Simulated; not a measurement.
Deforming RbCl

```
Rb Cl
1.0
     3.74200    0.00000    0.00000
     0.00000    3.74200    0.00000
     0.00000    0.00000    3.74200
Rb Cl
1 1
Direct
  0.00000 0.00000 0.00000
  0.50000 0.50000 0.50000
```

Atoms are numbered in the order listed.

The cell is COD entry 1011313, as deposited and not checked against the literature; nothing was relaxed.

All numbers below come from DFT, LDA, all-electron LAPW, scalar-relativistic.

Sampling and basis: a Γ-centred 7×7×7 k mesh, Fermi–Dirac smearing of 0.02 eV, basis error target 0.25 meV/atom, no spin polarisation.

The unchanged cell is at 1.01 GPa.

Semilocal functionals give too small gaps.

x, y and z are the Cartesian axes of the cell as listed; fractional coordinates follow a strain, and an engineering shear is twice the off-diagonal strain component.

Problem. With this change (equal xy, yz and zx engineering shear strains of -2 %), what becomes of the energy and stress and gap?

Solution. Energy change +2 meV/atom; stress change (xx, yy, zz, yz, xz, xy) 0.06, 0.06, 0.06, 0.38, 0.38, 0.38 GPa, compression positive; gap on the k mesh 5.33 → 5.32 eV.

Problem. With this change (equal xy, yz and zx engineering shear strains of -1 %), what becomes of the energy and stress and gap?

Solution. Energy change under 1 meV/atom; stress change (xx, yy, zz, yz, xz, xy) 0.02, 0.02, 0.02, 0.18, 0.18, 0.18 GPa, compression positive; gap on the k mesh 5.33 → 5.32 eV.

With equal xy, yz and zx engineering shear strains of +1 %: energy change under 1 meV/atom; stress change (xx, yy, zz, yz, xz, xy) 0.01, 0.01, 0.01, -0.16, -0.16, -0.16 GPa, compression positive; gap on the k mesh 5.33 → 5.32 eV.

With equal xy, yz and zx engineering shear strains of +2 %: energy change +2 meV/atom; stress change (xx, yy, zz, yz, xz, xy) 0.06, 0.06, 0.06, -0.29, -0.29, -0.29 GPa, compression positive; gap on the k mesh 5.33 → 5.32 eV.

Cost: 5 timed runs behind this (inputs of 2 atoms) took 9.6 to 12 s of wall time each (median 11 s), on one thread of Arm Neoverse V1 or Intel Xeon Platinum 8375C (Ice Lake). Launch command: `dft run input.yaml --threads 1 --pin off --max-ram 3072MiB --backend cpu --events-out ev --progress --plain --runs-dir out`. The hosts were shared with other jobs. The program was a development build.
